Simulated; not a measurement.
Runs of the program on MnS. The structure is cubic, space group Fm-3m (No. 225). Conventional cell: a = 5.209 Å, b = 5.209 Å, c = 5.209 Å, α = 90.00°, β = 90.00°, γ = 90.00°. Mn (site symmetry m-3m) is surrounded by 6 S at 2.60 Å. S (site symmetry m-3m) has 6 Mn at 2.60 Å as nearest neighbours.

| task | level | cell | k mesh | cutoff (eV) | pressure (GPa) | moment (μB) | relaxed volume (Å³/atom) |
| --- | --- | --- | --- | --- | --- | --- | --- |
| relaxation of cell and atoms | RPBE+D4 | relaxed | 9 × 9 × 9 | - | 0.0 | 4.26 | 15.23 |
| phonons | LDA | as given | 7 × 7 × 7 | 232 | - | 4.58 | - |
| relaxation of cell and atoms | RPBE | relaxed | 9 × 9 × 9 | - | 0.0 | (a) | 17.86 |
| band structure | RPBE | as given | 9 × 9 × 9 | 216 | 0.6 | 4.77 | - |
| relaxation of cell and atoms | revPBE+D4 | relaxed | 9 × 9 × 9 | - | 0.0 | (b) | 14.99 |

Alike in all rows: potentials or basis all-electron LAPW, scalar-relativistic; spin collinear, ferromagnetic start; smearing fermi-dirac 0.05 eV; basis error allowed 0.001 eV/atom.

**Question.** Fill in the values left out.

**Answer.** (a) 4.79; (b) 4.13.

Caveats: a cell with one magnetic atom can't hold antiferromagnetic order, which such compounds often take; the volume moved by -14 % from the deposited cell, more than functionals usually miss (some runs); the k mesh is thin for a metal, which can move the energy by tens of meV per atom (some runs); a metal's response needs a denser mesh (some runs); the volume moved by over 15 % (some runs); the volume moved by -15 % from the deposited cell, more than functionals usually miss (some runs).

Runs at the PBE level aren't shown here.

Wall-clock times: RPBE band structure (2 atoms), 9.8 s; LDA phonon run, 20 s; RPBE cell relaxation (2 atoms), 20 s; RPBE+D4 cell relaxation (2 atoms), 31 s; revPBE+D4 cell relaxation (2 atoms), 31 s. They ran on 2 threads of Arm Neoverse V2. Launch command: `dft run input.yaml --threads 2 --pin off --max-ram 6144MiB --backend cpu --events-out ev --progress --plain --runs-dir out`. This isn't a like-for-like benchmark. The hosts were shared, and the program was a development build.
